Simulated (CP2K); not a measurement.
## ZrS under changes of volume

One of the cells (18.088 Å³/atom); the others are scaled copies at fixed shape and fractional positions:

```
Zr S
1.0
     3.71231    0.00000    0.00000
     1.85616    3.21496    0.00000
     1.85616    1.07165    3.03109
Zr S
1 1
Direct
  0.00000 0.00000 0.00000
  0.50000 0.50000 0.50000
```

```yaml
Program: CP2K 2026.2
Functional: PBE
Potentials_or_basis: POTENTIAL_UZH Zr GTH-PBE-q12, S GTH-PBE-q6; TZVP-MOLOPT-PBE-GTH basis
Density_cutoff: 6123 eV
k_mesh: 9 × 9 × 9
Occupations: fermi-dirac, width 0.05 eV
Spin: no spin polarisation
```

| volume (Å³/atom) | energy over the lowest point (meV/atom) | pressure (GPa) |
| --- | --- | --- |
| 17.003 | ? | ? |
| 17.364 | 7.32 | 4.7 |
| 17.726 | 0.38 | 1.6 |
| 18.088 | 0.00 | -1.1 |
| 18.450 | 5.50 | -3.6 |
| 18.811 | 16.26 | -5.8 |
| 19.173 | 31.72 | -7.8 |

Q: What does the run at 17.003 Å³/atom give?

A: Energy over the lowest point 21.60 meV/atom; pressure 8.1 GPa.

Worked out: A Birch-Murnaghan fit of order 3 (a polynomial in V^(-2/3)) to the other rows has its minimum at 17.93 Å³/atom with B0 = V·E''(V) = 135 GPa and B' = 4.5. It gives 21.57 meV/atom at 17.003 Å³/atom, against the run's 21.60, and -dE/dV = 8.1 GPa, against 8.1.

Energies are extrapolated to zero smearing.

Caveats: the basis of atomic orbitals isn't converged, which shifts pressures, moduli and gaps.

Timing: 7 timed runs behind this (PBE single point; inputs of 2 atoms) took 65 to 89 s of wall time each (median 78 s), on one thread of Arm Neoverse V1. Launch command: `OMP_NUM_THREADS=1 cp2k.psmp -i zrs_eos.inp -o zrs_eos.out`. The hosts were shared with other jobs, which can slow a run.
